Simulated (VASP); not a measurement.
## LiTaO3: relaxation of cell and atoms with PBEsol

LiTaO3:

```
CELL_PARAMETERS angstrom
2.57700 1.48783 4.59433
-2.57700 1.48783 4.59433
0.00000 -2.97566 4.59433
ATOMIC_POSITIONS crystal
Li 0.71920 0.71920 0.71920
Li 0.21920 0.21920 0.21920
Ta 0.99910 0.99910 0.99910
Ta 0.49910 0.49910 0.49910
O 0.27357 0.63630 0.88073
O 0.63630 0.88073 0.27357
O 0.88073 0.27357 0.63630
O 0.38073 0.13630 0.77357
O 0.77357 0.38073 0.13630
O 0.13630 0.77357 0.38073
```

* Program: VASP 6.6.1
* Task: relaxation of cell and atoms
* Functional: PBEsol
* Potentials or basis: VASP PAW PBE potentials, release 64 (Li_sv, Ta_pv, O)
* Cutoff: 600 eV
* k mesh: 6 × 6 × 6
* Occupations: gaussian, width 0.02 eV
* Spin: no spin polarisation
* Further INCAR settings: ALGO = Fast; EDIFF = 1e-07; IBRION = 2; EDIFFG = -0.005; NSW = 90; ISIF = 3

The relaxed volume is 10.50 Å³/atom, the relaxed cell is a = 5.466 Å, b = 5.466 Å, c = 5.466 Å, α = 56.09°, β = 56.09°, γ = 56.09° and the space group after relaxing (to 0.05 Å) is R3c (No. 161). The energy gained by relaxing is 1.0 meV/atom, the ionic steps are 19 and the pressure after relaxing is 0.0 GPa. The largest force after relaxing is 0.004 eV/Å. The band gap on the k mesh is 3.71 eV, indirect (least direct gap 3.73 eV).

Forces in eV/Å, atoms in the order of the input:
```
Li   0.000  0.000 -0.003
Li   0.000  0.000 -0.003
Ta   0.000  0.000 -0.002
Ta   0.000  0.000 -0.002
O   -0.004 -0.002  0.002
O    0.000  0.004  0.002
O    0.003 -0.002  0.002
O    0.000  0.004  0.002
O   -0.003 -0.002  0.002
O    0.004 -0.002  0.002
```

The path:
```
step  energy change (eV)  largest force (eV/Å)  pressure (GPa)  volume (Å³)
   1              0.0000                0.2679            0.08       105.69
   2             -0.0057                0.0596           -0.92       105.78
   3             -0.0057                0.0584           -0.84       105.77
   4             -0.0070                0.0647            0.69       104.97
   5             -0.0076                0.0522            0.15       105.25
   6             -0.0084                0.0311            0.08       105.24
   7             -0.0088                0.0204           -0.04       105.23
   8             -0.0088                0.0187           -0.03       105.23
   9             -0.0090                0.0175           -0.03       105.19
  10             -0.0093                0.0164           -0.05       105.11
  11             -0.0094                0.0130            0.17       104.99
  12             -0.0094                0.0127            0.18       104.99
  13             -0.0095                0.0107            0.09       105.01
  14             -0.0095                0.0098            0.00       105.03
  15             -0.0095                0.0075            0.00       105.03
  16             -0.0095                0.0076           -0.01       105.04
  17             -0.0095                0.0176           -0.03       105.07
  18             -0.0095                0.0101           -0.02       105.05
  19             -0.0096                0.0043            0.04       105.04
```

Final structure:
```yaml
crystal:
  lattice:
    - [2.57009, 1.48384, 4.59072]
    - [-2.57009, 1.48384, 4.59072]
    - [0.00000, -2.96768, 4.59072]
  atoms:
    - { symbol: Li, position: [0.71734, 0.71734, 0.71734] }
    - { symbol: Li, position: [0.21734, 0.21734, 0.21734] }
    - { symbol: Ta, position: [0.00068, 0.00068, 0.00068] }
    - { symbol: Ta, position: [0.50068, 0.50068, 0.50068] }
    - { symbol: O, position: [0.27434, 0.63386, 0.88268] }
    - { symbol: O, position: [0.63386, 0.88268, 0.27434] }
    - { symbol: O, position: [0.88268, 0.27434, 0.63386] }
    - { symbol: O, position: [0.38268, 0.13386, 0.77434] }
    - { symbol: O, position: [0.77434, 0.38268, 0.13386] }
    - { symbol: O, position: [0.13386, 0.77434, 0.38268] }
```

Levels at points of the mesh, in eV from the valence-band top:
| k point | band 29 | band 30 | band 31 | band 32 | band 33 | band 34 | band 35 | band 36 |
| --- | --- | --- | --- | --- | --- | --- | --- | --- |
| (0.00, 0.00, 0.00) | -0.47 | -0.31 | -0.02 | -0.02 | 3.71 | 3.71 | 4.03 | 5.81 |
| (0.50, 0.00, 0.00) | -0.34 | -0.34 | -0.25 | -0.25 | 4.59 | 4.59 | 5.24 | 5.24 |
| (0.50, 0.50, 0.00) | -0.90 | -0.53 | -0.42 | -0.27 | 3.75 | 4.44 | 5.03 | 5.17 |
| (0.50, 0.50, 0.50) | -0.29 | -0.29 | -0.29 | -0.29 | 5.15 | 5.15 | 5.44 | 5.44 |

Run time: 35 min on 1 thread of Intel(R) Xeon(R) 6975P-C (Granite Rapids), with other jobs on the host, peak memory 0.43 GiB.

Caveat: the cutoff is under 1.25 times the usual one of these potentials, so pressure, stress and relaxed cells hold a basis-set (Pulay) error; the PAW data sets were made with another functional, which shifts forces and pressure a little; spin-orbit coupling is left out, which moves the levels of the heavy elements. PBEsol gaps usually lie below the measured ones, often by a third to a half.
